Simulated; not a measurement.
**RbHO: one input, then a changed one**

Structure from Materials Project entry mp-626620 (possibly hypothetical), not relaxed further.

First run: DFT, r2SCAN, PAW with the program's default frozen-core files, scalar-relativistic.

Command: `dft run input.yaml --threads 2 --pin off --max-ram 6144MiB --backend cpu --events-out ev --progress --plain --runs-dir out` The run took 32 s on 2 threads of AMD EPYC 9R45 (Zen 5) (shared host).

```yaml
crystal:
  lattice:
    - [2.0588963, -5.39404481, 0.0]
    - [2.0588963, 5.39404481, 0.0]
    - [0.0, 0.0, 4.20268733]
  atoms:
    - { symbol: Rb, position: [0.63821008, 0.36178992, 0.2610599] }
    - { symbol: Rb, position: [0.36178992, 0.63821008, 0.7610599] }
    - { symbol: H, position: [0.96775165, 0.03224835, 0.39679226] }
    - { symbol: H, position: [0.03224835, 0.96775165, 0.89679226] }
    - { symbol: O, position: [0.9017909, 0.0982091, 0.23753985] }
    - { symbol: O, position: [0.0982091, 0.9017909, 0.73753985] }
kpoints:
  mp_grid: { grid: [7, 7, 6] }
  band_path:
    path:
      - [0.0, 0.0, 0.0]
      - [-0.5, 0.5, 0.0]
      - [-0.2864233473, 0.7135766527, 0.0]
      - [0.2864233473, 0.2864233473, 0.0]
      - [0.0, 0.0, 0.0]
      - [0.0, 0.0, 0.5]
      - [0.2864233473, 0.2864233473, 0.5]
      - [-0.2864233473, 0.7135766527, 0.5]
      - [-0.5, 0.5, 0.5]
    npoints: 14
scf:
  occupations: { method: fermi_dirac, width: 0.03 }
hamiltonian:
  xc: r2scan
  pseudopotentials: { kind: paw }
output:
  forces: true
  stress: true
  eigenvalues: true
  efg: { contact_densities: true }
  populations: true
  bader: true
  dos: { projected: true, de: 0.2, e_range: [-14, 8] }
  write_density: true
  write_potential: true
  elf: true
  volumetric_format: npy
```

Result: converged; pressure -0.04 GPa; largest force 0.171 eV/Å; gap on the k mesh 4.34 eV (the mesh can miss the band edges); 6 SCF iterations.

A second input differs as follows:

```diff
@@ -27,4 +27,6 @@
 scf:
   occupations: { method: fermi_dirac, width: 0.03 }
+  mixing: { algorithm: anderson, beta: 1.5, ndim: 1, preconditioner: none }
+  max_iter: 50
 hamiltonian:
   xc: r2scan
@@ -36,9 +38,3 @@
   efg: { contact_densities: true }
   populations: true
-  bader: true
-  dos: { projected: true, de: 0.2, e_range: [-14, 8] }
-  write_density: true
-  write_potential: true
-  elf: true
-  volumetric_format: npy
```

What is wrong with it, and what does the program do?

The fault is mixing far too strong. The run refused before any iteration. The log ends:
```
Error: invalid value for `scf.mixing.beta`: must be finite and in (0, 1]; got 1.5
```
